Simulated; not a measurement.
# SnAs: relaxing cell and atoms and elastic constants, part 2 of 2

The task, for SnAs: 2 runs in a chain (relaxing cell and atoms and elastic constants).

DFT PBEsol, scalar-relativistic, plane waves, PAW. The steps go on from the part before.

## Step 4: The runs side by side

The COD entry's cell or inner coordinates are ideal or old and differ from later refinements, so a difference from it is no clean test against experiment.

The summary covers parts 1 to 2.

```
step  volume (Å³/atom)  pressure (GPa)  energy (eV)  gap on the mesh (eV)  time
   2             23.31             0.0   -10762.979                  0.00  19 s
```

| quantity | value |
| --- | --- |
| relaxed cell, step 2 (conventional) | a = 5.713 Å, b = 5.713 Å, c = 5.713 Å, α = 90.00°, β = 90.00°, γ = 90.00° |
| C11, C12, C44 (relaxed-ion) | 160, 30, 26 GPa |
| B, G, E (Hill) (relaxed-ion) | 73, 38, 96 GPa |
| Poisson ratio (relaxed-ion) | 0.28 |
| Debye temperature | 271 K |

What this shows: The tensor is positive definite (least eigenvalue 26 GPa), so the crystal resists every homogeneous strain. B/G = 1.95 lies over 1.75, which by Pugh's rule of thumb suggests ductile behaviour; Young's modulus ranges from about 69 to 150 GPa with direction. A measured lattice constant a of SnAs is 5.721 Å (powder; “SnAs: a 4K weak type-II superconductor with non-trivial band topology”, 2021, arxiv:2109.10527); the calculated 5.713 Å misses it by -0.1 %. 3 values of this kind are on record (5.721 to 5.72513 Å); this one was drawn at random among those near their median, those with a stated uncertainty first. That is the cell relaxed with PBEsol, without thermal expansion or zero-point motion.

Wall time of the runs with 2 atoms in the input: PBEsol cell relaxation, 19 s; PBEsol elastic-constant run, 63 s. They ran on 8 threads of Arm Neoverse V2. Launch command: `dft run input.yaml --threads 8 --pin off --max-ram 24576MiB --backend cpu --events-out ev --progress --plain --runs-dir out`. This isn't a like-for-like benchmark. The hosts were shared with other jobs. The program was a development build.
